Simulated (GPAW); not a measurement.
# BN (R3m) in GPAW: further runs

Aim: see how the results for BN move with the level of theory and the settings. Levels: PBE, LDA. Tasks: single point, relaxation of cell and atoms.

All numbers are computed with GPAW 26.7.0; they aren't measurements. Logs are shortened: lines on timing, memory, paths and dates and some standing lists are left out, and cuts for length are marked. The log counts tension as positive stress, the text compression.

**1. The structure**

The structure is trigonal, space group R3m (No. 160). Conventional cell: a = 2.502 Å, b = 2.502 Å, c = 10.119 Å, α = 90.00°, β = 90.00°, γ = 120.00°. N (site symmetry 3m) has 3 B at 1.44 Å as nearest neighbours. Around B (site symmetry 3m) lie 3 N at 1.44 Å.

The cell is a database's computed one.

**2. Single point, PBE**

Input file run.py:

```python
from ase import Atoms
from ase.dft.bandgap import bandgap
from ase.io import write
from ase.units import GPa
from gpaw import GPAW, PW

atoms = Atoms(['N', 'B'],
              cell=[[1.2511217832, 0.7223354983, 3.3729344033],
                    [-1.2511217832, 0.7223354983, 3.3729344033],
                    [0.0, -1.4446709966, 3.3729344033]],
              scaled_positions=[[0.6672382, 0.6672382, 0.6672382],
                                [0.0003288, 0.0003288, 0.0003288]],
              pbc=True)

calc = GPAW(mode=PW(340),
            xc='PBE',
            kpts={'size': (9, 9, 9), 'gamma': True},
            occupations={'name': 'fermi-dirac', 'width': 0.05},
            nbands=11,
            convergence={'density': 1e-05, 'energy': 1e-05},
            maxiter=60,
            txt='gpaw.txt')
atoms.calc = calc
energy = atoms.get_potential_energy()
forces = atoms.get_forces()
stress = atoms.get_stress()
calc.write('gs.gpw')
write('result.traj', atoms)
print(f'Energy: {energy:.6f} eV')
print('Forces (eV/A):')
print(forces.round(4))
print('Stress (GPa):', (stress / GPa).round(3))
print('Fermi level:', round(calc.get_fermi_level(), 4), 'eV')
print(f'Gap: {bandgap(calc)[0]:.4f} eV, direct: {bandgap(calc, direct=True)[0]:.4f} eV')
```

Potentials or basis: GPAW PAW data sets (gpaw-data 1.2.1), pw.

The run is started by

```console
OMP_NUM_THREADS=1 python run.py
```

gpaw.txt:

```text
__  _  _
 | _ |_)|_||  |
 |__||  | ||/\| - 26.7.0

Input parameters:
  mode=PW(ecut=340.0),
  convergence={'density': 1e-05, 'energy': 1e-05},
  kpts=MonkhorstPack(size=(9, 9, 9), gamma=True),
  maxiter=60,
  nbands=11,
  occupations=Occupations(name='fermi-dirac', width=0.05),
  xc=XC(name='PBE')

Diagonalizing LCAO Hamiltonian
Converting LCAO to pw mode

       N

       B

Atoms  # Å, Bohr magnetons
|   | symbol |         x |         y |        z |    initial magnetic moments |
|---|--------|-----------|-----------|----------|-----------------------------|
| 0 |      N |  0.000000 |  0.000000 | 6.751652 | ( 0.0000,  0.0000,  0.0000) |
| 1 |      B | -0.000000 | -0.000000 | 0.003327 | ( 0.0000,  0.0000,  0.0000) |

Unit cell  # Å
| periodic |         x |         y |        z |  lengths |    angles |
|----------|-----------|-----------|----------|----------|-----------|
|      yes |  1.251122 |  0.722335 | 3.372934 | 3.669300 | 39.871987 |
|      yes | -1.251122 |  0.722335 | 3.372934 | 3.669300 | 39.871987 |
|      yes |  0.000000 | -1.444671 | 3.372934 | 3.669300 | 39.871987 |

Number of symmetries: 6
Symmetry operations  # r_c * U_cc + t_c -> r_c
|   | kind |            matrix            |
|---|------|------------------------------|
| 0 |  E   |  1, 0, 0,  0, 1, 0,  0, 0, 1 |
| 1 |  σ   |  1, 0, 0,  0, 0, 1,  0, 1, 0 |
| 2 |  σ   |  0, 1, 0,  1, 0, 0,  0, 0, 1 |
| 3 |  C3  |  0, 1, 0,  0, 0, 1,  1, 0, 0 |
| 4 |  C3  |  0, 0, 1,  1, 0, 0,  0, 1, 0 |
| 5 |  σ   |  0, 0, 1,  0, 1, 0,  1, 0, 0 |

BZ-sampling:
  Number of BZ points: 729
  Number of IBZ points: 85

  Monkhorst-Pack size: [9, 9, 9]
  Monkhorst-Pack shift: [0, 0, 0]

K-points  # in reciprocal-cell coordinates
|     |                                coordinates |     weight |
|-----|--------------------------------------------|------------|
|   0 | (  0.00000000,   0.00000000,   0.00000000) | 0.00137174 |
|   1 | (  0.11111111,   0.00000000,  -0.11111111) | 0.00823045 |
|   2 | (  0.11111111,   0.00000000,   0.00000000) | 0.00823045 |
|   3 | (  0.11111111,   0.11111111,  -0.11111111) | 0.00823045 |
|   4 | (  0.11111111,   0.11111111,   0.00000000) | 0.00823045 |
|   5 | (  0.11111111,   0.11111111,   0.11111111) | 0.00274348 |
|   6 | (  0.22222222,  -0.11111111,  -0.11111111) | 0.00823045 |
|   7 | (  0.22222222,   0.00000000,  -0.22222222) | 0.00823045 |
|   8 | (  0.22222222,   0.00000000,  -0.11111111) | 0.01646091 |
|   9 | (  0.22222222,   0.00000000,   0.00000000) | 0.00823045 |
| ... |                                            |            |
|  84 | (  0.44444444,   0.44444444,   0.44444444) | 0.00274348 |

Plane wave coefficients: 269
Cutoff: 340.0 eV

Spin-components: 1 (collinear spins)
Bands:           11
Projectors:      10
Spin-degeneracy: 2
Datatype:        complex128

Parallelization:
  kpt:    1
  domain: 1
  band:   1

Density:
  Valence electrons: 8.0
  Components: 1
  Grid points: [16 16 16]
  Charge: 0.0  # |e|

Potential:
  Grid points: [16 16 16]

species:
  N:
    name:    Nitrogen
    Z:       7.0
    valence: 5
    core:    2
    charge:  0.0  # [|e|]
    compensation charges:
      type: gauss
      rc: 0.18  # [Å]
      lmax: 2
    cutoffs:
      filter: 1.11  # [Å]
      core: 0.96  # [Å]
    projectors
    | kind |    occ | energy [eV] | rcut [Å] |
    |------|--------|-------------|----------|
    |   2s |  2.000 |     -18.583 |    0.603 |
    |   2p |  3.000 |      -7.089 |    0.529 |
    |    s |        |       8.629 |    0.603 |
    |    p |        |      20.123 |    0.529 |
    |    d |        |       0.000 |    0.577 |

    Using partial waves for N as LCAO basis

  B:
    name:    Boron
    Z:       5.0
    valence: 3
    core:    2
    charge:  0.0  # [|e|]
    compensation charges:
      type: gauss
      rc: 0.20  # [Å]
      lmax: 2
    cutoffs:
      filter: 1.14  # [Å]
      core: 1.38  # [Å]
    projectors
    | kind |    occ | energy [eV] | rcut [Å] |
    |------|--------|-------------|----------|
    |   2s |  2.000 |      -9.443 |    0.635 |
    |   2p |  1.000 |      -3.606 |    0.635 |
    |    s |        |      17.768 |    0.635 |
    |    p |        |      23.605 |    0.635 |
    |    d |        |       0.000 |    0.635 |

    Using partial waves for B as LCAO basis

Reference energy: -2151.211071  # eV

eigensolver:
  PPCG
  Converge bands: occupied
  niter=2

density mixing:
  MSR1-Mixer
  Pratt-step length: 0.05
  Maximum mixing coefficient: 0.75
  Old densities: 10
  SVD Regularization: 0.005
  Good broyden scale: 1.0
  Trust region scale: 1.0
  Backstep threshold: 4.0
  History deletion threshold: 6.0
  Fourier metric: weight=20.0, sigma=0.015

occupation numbers:
  Fermi-Dirac:
    width: 0.0500  # eV

poisson solver:
  ecut: 2720.0  # eV

xc functional:
  name: PBE with 2 nearest neighbor stencil

convergence criteria:
- Maximum integral of absolute [dens]ity change: 1e-05 electrons / valence electron
- Maximum [total energy] change in last 3 cyles: 1e-05 eV / valence electron
- Maximum integral of absolute [eigenst]ate change: 4e-08 eV^2 / valence electron
maximum number of iterations: 60

SCF iterations
|iter     | |      energy | eigst |  dens |
|---------|-|-------------|-------|-------|
|iter:   1| |  -14.790857 | +0.40 |       |
|iter:   2| |  -14.647238 | -1.70 | -0.72 |
|iter:   3| |  -13.923311 | -1.34 | -0.76 |
|iter:   4| |  -13.910193 | -2.83 | -1.40 |
|iter:   5| |  -13.909027 | -3.73 | -1.83 |
|iter:   6| |  -13.909042 | -4.79 | -2.42 |
|iter:   7| |  -13.909044c| -7.11 | -3.45 |
|iter:   8| |  -13.909045c| -7.80c| -3.83 |
|iter:   9| |  -13.909045c| -9.02c| -5.26c|

Converged in 9 steps
Energy contributions relative to reference atoms: (reference = -2151.211071)

Energy contributions:
  Kinetic:           3.450741
  Coulomb:          -1.128209
  Zero:              0.084597
  External:          0.000000
  Xc:              -16.316174
  Entropy:          -0.000000
  Spinorbit:         0.000000
  ----------------------------
  Free energy:     -13.909045
  Extrapolated:    -13.909045

dipole moment: (-0.000000, -0.000000, -13.527017)  # |e|*Ang

Fermi level: 5.168
Eigenvalues  # (at kpt = [0.000, 0.000, 0.000])
| band index |      eig [eV] | occ [0-2] |
|------------|---------------|-----------|
|          0 |       -14.369 |     2.000 |
|          1 |        -0.235 |     2.000 |
|          2 |         2.800 |     2.000 |
|          3 |         2.800 |     2.000 |
|          4 |         8.910 |     0.000 |
|          5 |        15.728 |     0.000 |
|          6 |        15.729 |     0.000 |
|          7 |        17.402 |     0.000 |
|          8 |        18.302 |     0.000 |
|          9 |        29.819 |     0.000 |
|         10 |        32.019 |     0.000 |

Gap: 4.189 eV
Transition (v -> c):
  (s=0, k=22, n=3, [0.33, 0.00, -0.33]) -> (s=0, k=50, n=4, [0.44, 0.00, -0.44])
Direct/indirect transitions are different
Direct gap: 4.494 eV
Transition at: (s=0, k=22, n=3, [0.33, 0.00, -0.33])

Forces  # eV/Ang
|       x |        y |       z |
|---------|----------|---------|
| 0.00000 | -0.00000 | 0.00084 |  # N    0
| 0.00000 |  0.00000 | 0.00084 |  # B    1

Stress tensor  # eV/Ang^3
|         x |        y |         z |
|-----------|----------|-----------|
|  0.387418 | 0.000000 | -0.000000 |
|  0.000000 | 0.387418 |  0.000000 |
| -0.000000 | 0.000000 |  0.482506 |

# Writing to gs.gpw (mode='')
```

Wall time 16 s (1 thread of Intel Xeon Platinum 8259CL at 2.50GHz (Skylake/Cascade Lake), shared host); peak memory 0.13 GiB.

These settings aren't checked as converged: the numbers below hold their error.

Results:

```yaml
Free_energy: -13.9090 eV
Pressure: -67.1 GPa
Band_gap_on_the_k_mesh: 4.19 eV, indirect (least direct gap 4.49 eV)
```

Caveat: the cutoff is short for stress and forces, so pressures can be off by a GPa or more; the pressure on the cell as given is tens of GPa; an odd mesh through Γ misses points on the zone boundary, where band edges often lie; the program warned that so skewed a cell can give wrong results.

**3. Single point, PBE**

Input file run.py:

```python
from ase.dft.bandgap import bandgap
from ase.io import write
from ase.spacegroup import crystal
from ase.units import GPa
from gpaw import GPAW, PW

# N 3a
# B 3a
atoms = crystal(['N', 'B'],
                basis=[[0.6666666667, 0.3333333333, 0.0005715333],
                       [0.0, 0.0, 0.0003288]],
                spacegroup=160, setting=1,  # R3m
                cellpar=[2.50224357, 2.50224357, 10.11880321, 90.0, 90.0, 120.0],
                primitive_cell=True)

calc = GPAW(mode=PW(1200),
            xc='PBE',
            kpts={'size': (9, 9, 9), 'gamma': True},
            occupations={'name': 'fermi-dirac', 'width': 0.05},
            nbands=11,
            convergence={'density': 1e-05, 'energy': 1e-05},
            maxiter=60,
            txt='gpaw.txt')
atoms.calc = calc
energy = atoms.get_potential_energy()
forces = atoms.get_forces()
stress = atoms.get_stress()
calc.write('gs.gpw')
write('result.traj', atoms)
print(f'Energy: {energy:.6f} eV')
print('Forces (eV/A):')
print(forces.round(4))
print('Stress (GPa):', (stress / GPa).round(3))
print('Fermi level:', round(calc.get_fermi_level(), 4), 'eV')
print(f'Gap: {bandgap(calc)[0]:.4f} eV, direct: {bandgap(calc, direct=True)[0]:.4f} eV')
```

Potentials or basis: GPAW PAW data sets (gpaw-data 1.2.1), pw.

The run is started by

```console
OMP_NUM_THREADS=1 python run.py
```

gpaw.txt:

```text
__  _  _
 | _ |_)|_||  |
 |__||  | ||/\| - 26.7.0

Input parameters:
  mode=PW(ecut=1200.0),
  convergence={'density': 1e-05, 'energy': 1e-05},
  kpts=MonkhorstPack(size=(9, 9, 9), gamma=True),
  maxiter=60,
  nbands=11,
  occupations=Occupations(name='fermi-dirac', width=0.05),
  xc=XC(name='PBE')

Diagonalizing LCAO Hamiltonian
Converting LCAO to pw mode

       N

       B

Atoms  # Å, Bohr magnetons
|   | symbol |        x |         y |        z |    initial magnetic moments |
|---|--------|----------|-----------|----------|-----------------------------|
| 0 |      N | 0.000000 | -0.000000 | 6.751652 | ( 0.0000,  0.0000,  0.0000) |
| 1 |      B | 0.000000 |  0.000000 | 0.003327 | ( 0.0000,  0.0000,  0.0000) |

Unit cell  # Å
| periodic |         x |         y |        z |  lengths |    angles |
|----------|-----------|-----------|----------|----------|-----------|
|      yes |  1.251122 |  0.722335 | 3.372934 | 3.669300 | 39.871987 |
|      yes | -1.251122 |  0.722335 | 3.372934 | 3.669300 | 39.871987 |
|      yes | -0.000000 | -1.444671 | 3.372934 | 3.669300 | 39.871987 |

Number of symmetries: 6
Symmetry operations  # r_c * U_cc + t_c -> r_c
|   | kind |            matrix            |
|---|------|------------------------------|
| 0 |  E   |  1, 0, 0,  0, 1, 0,  0, 0, 1 |
| 1 |  σ   |  1, 0, 0,  0, 0, 1,  0, 1, 0 |
| 2 |  σ   |  0, 1, 0,  1, 0, 0,  0, 0, 1 |
| 3 |  C3  |  0, 1, 0,  0, 0, 1,  1, 0, 0 |
| 4 |  C3  |  0, 0, 1,  1, 0, 0,  0, 1, 0 |
| 5 |  σ   |  0, 0, 1,  0, 1, 0,  1, 0, 0 |

BZ-sampling:
  Number of BZ points: 729
  Number of IBZ points: 85

  Monkhorst-Pack size: [9, 9, 9]
  Monkhorst-Pack shift: [0, 0, 0]

[... 121 lines left out ...]
maximum number of iterations: 60

SCF iterations
|iter     | |      energy | eigst |  dens |
|---------|-|-------------|-------|-------|
|iter:   1| |  -19.224622 | +0.51 |       |
|iter:   2| |  -18.901291 | -1.36 | -0.64 |
|iter:   3| |  -17.669163 | -1.00 | -0.69 |
|iter:   4| |  -17.648317 | -2.41 | -1.33 |
|iter:   5| |  -17.647846 | -3.15 | -1.70 |
|iter:   6| |  -17.648057 | -4.43 | -2.30 |
|iter:   7| |  -17.648059 | -6.11 | -3.46 |
|iter:   8| |  -17.648059c| -7.50c| -3.98 |
|iter:   9| |  -17.648059c| -8.32c| -5.13c|

Converged in 9 steps
Energy contributions relative to reference atoms: (reference = -2151.211071)

Energy contributions:
  Kinetic:          18.076706
  Coulomb:         -18.291255
  Zero:              0.135700
  External:          0.000000
  Xc:              -17.569211
  Entropy:          -0.000000
  Spinorbit:         0.000000
  ----------------------------
  Free energy:     -17.648059
  Extrapolated:    -17.648059

dipole moment: (0.000000, -0.000000, -13.668744)  # |e|*Ang

Fermi level: 4.861
Eigenvalues  # (at kpt = [0.000, 0.000, 0.000])
| band index |      eig [eV] | occ [0-2] |
|------------|---------------|-----------|
|          0 |       -13.911 |     2.000 |
|          1 |        -0.318 |     2.000 |
|          2 |         2.572 |     2.000 |
|          3 |         2.572 |     2.000 |
|          4 |         9.043 |     0.000 |
|          5 |        15.558 |     0.000 |
|          6 |        15.558 |     0.000 |
|          7 |        17.004 |     0.000 |
|          8 |        18.609 |     0.000 |
|          9 |        29.787 |     0.000 |
|         10 |        31.789 |     0.000 |

Gap: 4.379 eV
Transition (v -> c):
  (s=0, k=22, n=3, [0.33, 0.00, -0.33]) -> (s=0, k=50, n=4, [0.44, 0.00, -0.44])
Direct/indirect transitions are different
Direct gap: 4.698 eV
Transition at: (s=0, k=22, n=3, [0.33, 0.00, -0.33])

Forces  # eV/Ang
|        x |        y |        z |
|----------|----------|----------|
| -0.00000 | -0.00000 | -0.00313 |  # N    0
|  0.00000 | -0.00000 |  0.00304 |  # B    1

Stress tensor  # eV/Ang^3
|         x |         y |         z |
|-----------|-----------|-----------|
| -0.027191 |  0.000000 |  0.000000 |
|  0.000000 | -0.027191 |  0.000000 |
|  0.000000 |  0.000000 | -0.014450 |

# Writing to gs.gpw (mode='')
```

stdout:

```text
<dir> UserWarning: The angles between your unit-cell vectors are 39.9, 39.9 and 39.9 degrees.  Results may be wrong!  Please Niggli-reduce your unit-cell so that the angles are closer to 90 degrees:

  from ase.build import niggli_reduce
  niggli_reduce(atoms)

  warnings.warn(
Energy: -17.648059 eV
Forces (eV/A):
[[-0.     -0.     -0.0031]
 [ 0.     -0.      0.003 ]]
Stress (GPa): [-4.357 -4.357 -2.315  0.     0.     0.   ]
Fermi level: 4.8614 eV
Gap: 4.3787 eV, direct: 4.6984 eV
```

Run time: 76 s. Hardware: 1 thread of Intel Xeon Platinum 8259CL at 2.50GHz (Skylake/Cascade Lake), shared host; peak memory 0.21 GiB.

What came out:

- Free energy: -17.6481 eV
- Pressure: 3.7 GPa
- Largest force: 0.003 eV/Å
- Band gap on the k mesh: 4.38 eV, indirect (least direct gap 4.70 eV)

Forces in eV/Å, atoms in the order of the input:
```
N    0.000  0.000 -0.003
B    0.000  0.000  0.003
```

Caveat: an odd mesh through Γ misses points on the zone boundary, where band edges often lie; the program warned that so skewed a cell can give wrong results.

(Continued in part 2 of 2.)
